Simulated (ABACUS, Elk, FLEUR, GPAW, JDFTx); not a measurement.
# Equation of state of ZnS under PBEsol

The structure is cubic, space group F-43m (No. 216). Conventional cell: a = 5.404 Å, b = 5.404 Å, c = 5.404 Å, α = 90.00°, β = 90.00°, γ = 90.00°. Zn (site symmetry -43m) is surrounded by 4 S at 2.34 Å. S (site symmetry -43m) is surrounded by 4 Zn at 2.34 Å.

The cell was scaled at fixed shape and fractions and run with ABACUS, PseudoDojo NC SR 0.4.1 PBEsol standard, plane waves, cutoff 1143 eV; PBEsol, k mesh 9 × 9 × 9 on the cell of 2 atoms, fermi-dirac occupations of 0.05 eV, no spin polarisation, no spin-orbit coupling. Energies are those that the program minimises, any entropy of the smearing included.

```csv
V (Å³/atom),energy over the lowest row (meV/atom)
18.5432,5.58
18.9377,?
19.3322,0.00
19.7268,3.20
20.1213,9.84
20.5158,19.56
20.9104,32.01
```

Problem. Fit the third-order Birch-Murnaghan form, give V0, B0 and B′, and predict the energy left open.

Solution. With y = (V0/V)^(2/3), E = E0 + (9 V0 B0/16) [(y - 1)³ B′ + (y - 1)² (6 - 4y)]. Least squares through the rows shown give V0 = 19.1957 Å³/atom, E0 = -0.24 meV, B0 = 78.91 GPa (1 eV/Å³ = 160.218 GPa) and B′ = 4.49, with a largest miss of 0.01 meV. At V = 18.9377 the form with these constants gives 0.64 meV; the run gave 0.64 meV an atom. Other set-ups at this level, from all their volumes (Å³/atom, GPa): Elk, all-electron APW+lo, large basis: V0 19.216, B0 78.9; FLEUR, all-electron, FLAPW: V0 19.213, B0 78.84; GPAW, PAW data sets generated for this functional: V0 19.223, B0 79; JDFTx, PseudoDojo-SR-PBEsol-0.4.1-standard with smoothed tails: V0 19.196, B0 78.82. Measured volume: 19.8 Å³/atom (pmc:11595366, doi:10.3390/ma17225622), so the fit lies -3.1 % from it. Measured modulus: 76.9 GPa (arxiv:0911.5022), so the fit lies +2.6 % from it. The runs are for a static lattice.

Wall time of the runs with 2 atoms in the input: PBEsol equation of state in GPAW, 99 s on one thread of AMD EPYC 7R43 (Zen 3). Each time covers all that its run computed. The hosts were shared, so the times are rough.
